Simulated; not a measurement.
Crystal: NbAs2.

```
CELL_PARAMETERS angstrom
4.68400 -1.69800 0.00000
4.68400 1.69800 0.00000
-3.83093 0.00000 6.79326
ATOMIC_POSITIONS crystal
Nb 0.84260 0.84260 0.80350
Nb 0.15740 0.15740 0.19650
As 0.14000 0.14000 0.52800
As 0.86000 0.86000 0.47200
As 0.59410 0.59410 0.89160
As 0.40590 0.40590 0.10840
```

Base run:

* Program: an electronic-structure code
* Functional: PBEsol
* Potentials or basis: built-in PAW
* Cutoff: 420 eV (not typed: the program's choice for these potentials)
* k mesh: 9 × 9 × 4
* Occupations: fermi-dirac, width 0.05 eV
* Spin: no spin polarisation
* Hubbard terms: Nb d U = 1 eV

Its results: band gap on the k mesh none (metal or under the smearing width); pressure -2.1 GPa; largest force 0.184 eV/Å.

Problem. The run is repeated on the same cell with these changes: hubbard terms from Nb d U = 1 eV to Nb d U = 6 eV. What comes out?

Solution. Band gap on the k mesh none (metal or under the smearing width); pressure -0.4 GPa; largest force 0.202 eV/Å.

Caveats: U without spin polarisation on a metal has little footing; the PAW data sets come from PBE, with cores solved anew for the run's functional, which leaves a small shift of forces and pressure; the U is typed as a test and isn't derived for this compound; the density of states is complete only up to the lowest level of the last band computed.

Run times: two timed runs behind this (inputs of 6 atoms) took 22 s of wall time each, on 2 threads of AMD EPYC 9R45 (Zen 5). Launch command: `dft run input.yaml --threads 2 --pin off --max-ram 5632MiB --backend cpu --events-out ev --progress --plain --runs-dir out`. The hosts were shared with other jobs. The program was a development build.
